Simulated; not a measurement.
Method: DFT PBE, scalar-relativistic, plane waves, PAW.

Structure of Re2C:

```
CELL_PARAMETERS angstrom
2.85899 0.00000 0.00000
-1.42950 2.47596 0.00000
0.00000 0.00000 9.89162
ATOMIC_POSITIONS crystal
Re 0.33333 0.66667 0.60846
Re 0.66667 0.33333 0.10846
Re 0.66667 0.33333 0.39154
Re 0.33333 0.66667 0.89154
C 0.33333 0.66667 0.25000
C 0.66667 0.33333 0.75000
```

Plane waves to 420 eV, a k mesh through Γ of 12×12×4 on the computed 6-atom cell and Gaussian smearing (0.10 eV); no spin polarisation.

Levels along Γ–M–K–Γ–A–L–H–A | L–M | H–K, in eV from the Fermi level, sorted by energy at each point. Points in fractions of the primitive reciprocal vectors: Γ (0.000 0.000 0.000), M (0.500 0.000 0.000), K (0.333 0.333 0.000), A (0.000 0.000 0.500), L (0.500 0.000 0.500), H (0.333 0.333 0.500).
```csv
point,"k (1/Å, with 2π)",band 32,band 33,band 34,band 35,band 36,band 37,band 38
Γ,0.000,-1.84,-1.84,-1.84,0.34,0.38,0.38,0.55
-,0.181,-1.99,-1.83,-1.71,-0.54,0.36,0.48,0.53
-,0.362,-1.91,-1.68,-1.41,-1.33,0.36,0.39,0.90
-,0.544,-1.95,-1.43,-1.19,-0.74,0.45,0.57,1.23
-,0.725,-1.92,-1.10,-0.59,0.13,1.03,1.04,1.50
-,0.906,-1.30,-1.22,0.41,1.08,1.71,1.92,1.97
-,1.088,-1.21,-0.51,1.36,1.80,2.45,2.57,2.76
M,1.269,-1.00,-0.16,1.80,2.03,2.73,3.00,3.21
-,1.373,-1.00,-0.23,1.79,1.97,2.87,2.88,3.23
-,1.478,-1.02,-0.42,1.77,1.83,2.65,3.12,3.19
-,1.583,-1.09,-0.68,1.64,1.76,2.39,2.88,3.00
-,1.687,-1.16,-0.93,1.46,1.76,2.10,2.64,2.88
-,1.792,-1.13,-1.12,1.32,1.76,1.80,2.47,2.76
-,1.897,-1.24,-0.95,1.26,1.60,1.76,2.29,2.69
K,2.001,-1.26,-0.85,1.25,1.65,1.65,2.19,2.73
-,2.211,-1.37,-1.24,1.03,1.27,2.40,2.49,2.60
-,2.420,-1.87,-1.83,0.33,1.33,2.35,2.44,2.50
-,2.629,-2.25,-1.48,-0.49,0.87,1.54,1.75,2.19
-,2.839,-2.24,-1.41,-1.03,-0.33,0.68,0.71,1.68
-,3.048,-1.96,-1.69,-1.36,-1.21,0.32,0.37,1.10
-,3.257,-1.99,-1.85,-1.66,-0.69,0.36,0.46,0.59
Γ,3.466,-1.84,-1.84,-1.84,0.34,0.38,0.38,0.55
-,3.512,-1.86,-1.85,-1.85,0.23,0.23,0.35,0.70
-,3.557,-1.86,-1.85,-1.85,0.01,0.01,0.41,0.91
-,3.603,-1.89,-1.74,-1.74,-0.21,-0.21,0.48,1.11
-,3.648,-1.93,-1.60,-1.60,-0.43,-0.43,0.59,1.29
-,3.693,-1.97,-1.44,-1.44,-0.65,-0.65,0.70,1.19
-,3.739,-2.01,-1.26,-1.26,-0.86,-0.86,0.83,1.08
A,3.784,-2.06,-1.07,-1.07,-1.07,-1.07,0.96,0.96
-,3.965,-1.95,-1.36,-1.36,-1.08,-1.08,0.98,0.98
-,4.147,-1.83,-1.70,-1.70,-0.92,-0.92,1.15,1.15
-,4.328,-2.24,-1.38,-1.38,-0.34,-0.34,1.42,1.42
-,4.509,-2.33,-0.91,-0.91,0.56,0.56,1.74,1.74
-,4.690,-1.65,-0.46,-0.46,1.58,1.58,2.14,2.14
-,4.872,-0.96,-0.21,-0.21,2.35,2.35,2.71,2.71
L,5.053,-0.68,-0.14,-0.14,2.60,2.60,3.12,3.12
-,5.158,-0.70,-0.17,-0.17,2.64,2.64,3.01,3.01
-,5.262,-0.78,-0.27,-0.27,2.72,2.72,2.84,2.84
-,5.367,-0.92,-0.39,-0.39,2.54,2.54,2.93,2.93
-,5.472,-1.12,-0.47,-0.47,2.27,2.27,2.94,2.94
-,5.576,-1.34,-0.46,-0.46,1.99,1.99,2.80,2.80
-,5.681,-1.51,-0.39,-0.39,1.78,1.78,2.66,2.66
H,5.785,-1.57,-0.34,-0.34,1.70,1.70,2.59,2.59
-,5.995,-1.62,-0.55,-0.55,1.75,1.75,3.02,3.02
-,6.204,-2.09,-0.78,-0.78,1.62,1.62,3.13,3.13
-,6.413,-2.50,-0.92,-0.92,1.26,1.26,1.83,1.83
-,6.623,-2.45,-1.21,-1.21,0.11,0.11,1.43,1.43
-,6.832,-2.17,-1.43,-1.43,-0.83,-0.83,1.21,1.21
-,7.041,-1.95,-1.41,-1.41,-1.08,-1.08,0.99,0.99
A,7.251,-2.06,-1.07,-1.07,-1.07,-1.07,0.96,0.96
L,7.251,-0.68,-0.14,-0.14,2.60,2.60,3.12,3.12
-,7.296,-0.57,-0.41,0.15,2.56,2.63,3.09,3.14
-,7.341,-0.67,-0.47,0.46,2.52,2.65,3.07,3.16
-,7.387,-0.90,-0.37,0.76,2.47,2.68,3.05,3.18
-,7.432,-0.95,-0.28,1.07,2.39,2.70,3.03,3.21
-,7.478,-0.98,-0.22,1.37,2.29,2.72,3.02,3.23
-,7.523,-1.00,-0.18,1.64,2.15,2.73,3.00,3.23
M,7.568,-1.00,-0.16,1.80,2.03,2.73,3.00,3.21
H,7.568,-1.57,-0.34,-0.34,1.70,1.70,2.59,2.59
-,7.614,-1.49,-0.49,-0.15,1.70,1.70,2.60,2.60
-,7.659,-1.42,-0.61,0.07,1.69,1.69,2.62,2.62
-,7.704,-1.36,-0.70,0.32,1.68,1.68,2.65,2.65
-,7.750,-1.31,-0.77,0.59,1.67,1.67,2.68,2.68
-,7.795,-1.28,-0.82,0.87,1.66,1.66,2.62,2.70
-,7.840,-1.26,-0.84,1.12,1.66,1.66,2.33,2.72
K,7.886,-1.26,-0.85,1.25,1.65,1.65,2.19,2.73
```

Spin-orbit coupling is left out, which matters for the bands of heavy elements.

Cost: 1 run of about 0.92 core-minutes, on Intel Xeon Platinum 8581C (Emerald Rapids) (shared hosts).